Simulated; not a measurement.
SiP2O7 — ¹⁷O NMR of the central transition

Cell: a Materials Project structure (computed, not necessarily an observed phase), taken as it stands.

Space group Pa-3 (No. 205); a = 7.7337 Å.

```
site  Wyckoff  site symmetry       x       y       z
  Si       4a           .-3.  0.0000  0.0000  0.0000
   P       8c            .3.  0.6190  0.8810  0.1190
 O13      24d              1  0.9391  0.1952  0.1012
 O25       4b           .-3.  0.5000  0.5000  0.5000
```

One atom of each set is listed.

Method: Kohn–Sham DFT, PBE, plane waves and PAW, scalar-relativistic, 420 eV cutoff, Γ-centred 3×3×3 k-points, Fermi–Dirac smearing 0.02 eV.

¹⁷O has I = 5/2 and Q = -25.58 mb (Pyykkö 2018); at 16.4 T its Larmor frequency is ν₀ = 94.7 MHz. Only the quadrupole interaction is simulated: positions count from each site's isotropic chemical shift, and J coupling is left out, as are shift anisotropy and dipolar coupling, which fast spinning averages.

Task: What does the ¹⁷O spectrum (fast magic-angle spinning) show for each site?

Result: 

| site | first shell | C_Q (MHz) | η | P_Q (MHz) | δ_QIS (ppm) | breadth (kHz) |
| --- | --- | --- | --- | --- | --- | --- |
| O13 | 1 P at 1.51 Å, 1 Si at 1.76 Å, angle 159° | -8.29 | 0.11 | 8.31 | -46.2 | 9.67 |
| O25 | 2 P at 1.59 Å, angle 180° | -10.3 | 0.00 | 10.3 | -71.0 | 14.4 |

δ_QIS = −(ν_Q²/30ν₀²)[I(I+1) − 3/4](1 + η²/3) × 10⁶ ppm with ν_Q = 3|C_Q|/[2I(2I−1)]; it falls as 1/B₀² in ppm, and the breadth as 1/B₀ in kHz.

An axis of threefold or higher order runs through O25, so V_zz lies along it and η is zero. At O13 V_zz points along the line of its two bonds (within 5°).

Run time: the run behind this (40 atoms in its input) took 46 s (wall time) on one thread of Arm Neoverse V1. Launch command: `dft run input.yaml --threads 1 --pin off --max-ram 2560MiB --backend cpu --events-out ev --progress --plain --runs-dir out`. The host was shared with other jobs. The program was a development build.
